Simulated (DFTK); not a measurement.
Crystal: BaO.

```
Ba O
1.0
     0.00000    2.75000    2.75000
     2.75000    0.00000    2.75000
     2.75000    2.75000    0.00000
Ba O
1 1
Cartesian
  0.0000 0.0000 0.0000
  2.7500 2.7500 2.7500
```

Base run:

* Program: DFTK 0.8.2
* Functional: r2SCAN
* Potentials or basis: SG15 1.2 (PBE)
* Cutoff: 1225 eV
* k mesh: 6 × 6 × 6
* Occupations: fermi-dirac, width 0.05 eV
* Spin: no spin polarisation

Its results: band gap on the k mesh 2.31 eV, direct.

Q: The run is repeated on the same cell with these changes: functional from r2SCAN to PBE0; cutoff from 1225 eV to 952 eV; k mesh from 6 × 6 × 6 to 2 × 2 × 2. What comes out?

A: Band gap on the k mesh 4.01 eV, direct.

Several settings changed at once, so the effect can't be laid on one alone.

Caveats: some runs use coarse meshes; spin-orbit coupling is left out, which moves the levels of the heavy elements; the program's treatment of exact exchange at zero wave vector lowers gaps by one to five hundredths of an eV on this mesh and cutoff (some runs).

Wall-clock times with 2 atoms in the input: r2SCAN band structure, 5 min; PBE0 single point, 14 min. They ran on one thread of Intel Xeon Platinum 8488C (Sapphire Rapids). Launch command: `julia --threads=1 run.jl`. Each time covers all that its run computed. The hosts were shared with other jobs.
